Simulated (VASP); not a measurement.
# Settings for AlN: G0W0 on PBE

AlN, P6_3mc (no. 186), 4 atoms in the cell. PBE, GW; PAW potentials Al_GW, N_GW (PBE set). VASP 6.6.1.

Wanted: quasiparticle gap at the zone centre within 0.05 eV; correction of the gap between the band edges on the mesh within 0.05 eV.

GW scheme: G0W0; Iterations: 1.

Correction of the gap between the band edges on the mesh: the quasiparticle gap less the starting one, each between the band edges on the mesh, wherever they lie.

POSCAR:
```
AlN
1.0
    3.1130000000      0.0000000000      0.0000000000
   -1.5565000000      2.6959370820      0.0000000000
    0.0000000000      0.0000000000      4.9810000000
Al N
2 2
Direct
    0.6666666667      0.3333333333      0.5000000000
    0.3333333333      0.6666666667      0.0000000000
    0.6666666667      0.3333333333      0.8800000000
    0.3333333333      0.6666666667      0.3800000000
```

The series start from Grid for exchange (PRECFOCK): Normal; Response cutoff (eV): 100; Band count (at most all that the basis holds): filled + 1.5 x plane waves under ENCUTGW; Orbital cutoff (eV): 500; k mesh: 4 4 2; Frequency points: 96; Groups of k points: 1. Each series keeps the choices made before it, and each single choice may use up half of a tolerance. Times cover all steps of a run.

## Grid for exchange (PRECFOCK)

| Grid for exchange (PRECFOCK) | Quasiparticle gap at the zone centre (eV) | Correction of the gap between the band edges on the mesh (eV) | Time (s) |
|---|---|---|---|
| Normal | 5.698 | 1.482 | 25 |
| Fast | 5.692 | 1.476 | 16 |
| Low | 5.692 | 1.476 | 16 |

## Response cutoff (eV)

| Response cutoff (eV) | Quasiparticle gap at the zone centre (eV) | Correction of the gap between the band edges on the mesh (eV) | Time (s) |
|---|---|---|---|
| 50 | 5.347 | 1.130 | 10 |
| 100 | 5.692 | 1.476 | 16 |
| 150 | 5.826 | 1.609 | 25 |
| 200 | 5.878 | 1.661 | 42 |
| 300 (reference) | 5.910 | 1.693 | 118 |

## Band count (at most all that the basis holds)

| Band count (at most all that the basis holds) | Quasiparticle gap at the zone centre (eV) | Correction of the gap between the band edges on the mesh (eV) | Time (s) |
|---|---|---|---|
| filled + 0.15 x plane waves under ENCUTGW | 5.755 | 1.539 | 35 |
| filled + 0.4 x plane waves under ENCUTGW | 5.863 | 1.646 | 51 |
| filled + 0.8 x plane waves under ENCUTGW | 5.898 | 1.682 | 75 |
| filled + 1.5 x plane waves under ENCUTGW | 5.910 | 1.693 | 118 |
| filled + 2.0 x plane waves under ENCUTGW (reference) | 5.909 | 1.692 | 144 |

## Orbital cutoff (eV)

| Orbital cutoff (eV) | Quasiparticle gap at the zone centre (eV) | Correction of the gap between the band edges on the mesh (eV) | Time (s) |
|---|---|---|---|
| 450 | 5.848 | 1.638 | 67 |
| 500 | 5.898 | 1.682 | 75 |
| 650 (reference) | 5.900 | 1.682 | 80 |

## k mesh

| k mesh | Quasiparticle gap at the zone centre (eV) | Correction of the gap between the band edges on the mesh (eV) | Time (s) |
|---|---|---|---|
| 2 2 1 | 5.458 | 1.273 | 12 |
| 4 4 2 | 5.898 | 1.682 | 75 |
| 6 6 4 (reference) | 5.898 | 1.678 | 612 |

## Frequency points

| Frequency points | Quasiparticle gap at the zone centre (eV) | Correction of the gap between the band edges on the mesh (eV) | Time (s) |
|---|---|---|---|
| 32 | 5.917 | 1.701 | 63 |
| 48 | 5.911 | 1.695 | 65 |
| 64 | 5.904 | 1.688 | 69 |
| 96 | 5.898 | 1.682 | 75 |
| 144 (reference) | 5.907 | 1.691 | 87 |

## Groups of k points

| Groups of k points | Quasiparticle gap at the zone centre (eV) | Correction of the gap between the band edges on the mesh (eV) | Time (s) |
|---|---|---|---|
| 1 | 5.917 | 1.701 | 63 |
| 4 | 5.917 | 1.701 | 68 |

## Question

The rows run from the loosest to the tightest (no order: grid for exchange, groups of k points). For each series: choose the loosest value from which every tighter one stays within half of the tolerance; where there is no order, keep the first row unless others stay within half of the tolerance and take at least 30 % less time, and then take the fastest.

## Answer

- Grid for exchange (PRECFOCK): Low
- Response cutoff (eV): 300, the tightest run, since the next looser one is off by more than half of the tolerance (convergence isn't shown beyond it)
- Band count (at most all that the basis holds): filled + 0.8 x plane waves under ENCUTGW
- Orbital cutoff (eV): 500
- k mesh: 4 4 2
- Frequency points: 32
- Groups of k points: 1

Also changed on the way: bands in all (NBANDS): 400.

A joint check of all choices isn't shown.

## The input

INCAR.step1:
```
ALGO = Normal
EDIFF = 1E-8
ENCUT = 500
GGA = PE
ISMEAR = 0
LASPH = True
LCHARG = False
LREAL = False
LWAVE = True
NELM = 150
PREC = Accurate
SIGMA = 0.05
```

INCAR.step2, as INCAR.step1 but for:
```
- ALGO = Normal
- NELM = 150
+ ALGO = Exact
+ ISTART = 1
+ LOPTICS = True
+ NBANDS = 400
+ NELM = 1
```

INCAR.step3:
```
ALGO = EVGW0
ENCUT = 500
ENCUTGW = 300
GGA = PE
ISMEAR = 0
ISTART = 1
LASPH = True
LCHARG = False
LREAL = False
LWAVE = False
NBANDS = 400
NBANDSGW = 12
NELMGW = 1
NOMEGA = 32
OMEGAMAX = 20
PREC = Accurate
PRECFOCK = Low
SIGMA = 0.05
```

KPOINTS:
```
k-points
0
Gamma
  4 4 2
```

Commands (each step's output is kept before the next begins):
```
cat potpaw_PBE.64/Al_GW/POTCAR potpaw_PBE.64/N_GW/POTCAR > POTCAR
cp INCAR.step1 INCAR
mpirun -np 4 vasp_std > vasp.out
cp INCAR.step2 INCAR
mpirun -np 4 vasp_std > vasp.out
cp INCAR.step3 INCAR
mpirun -np 4 vasp_std > vasp.out
```

The chosen input took VASP 6.6.1 63 s on 4 cores (Intel Xeon 6975P-C (Granite Rapids)), a shared host.
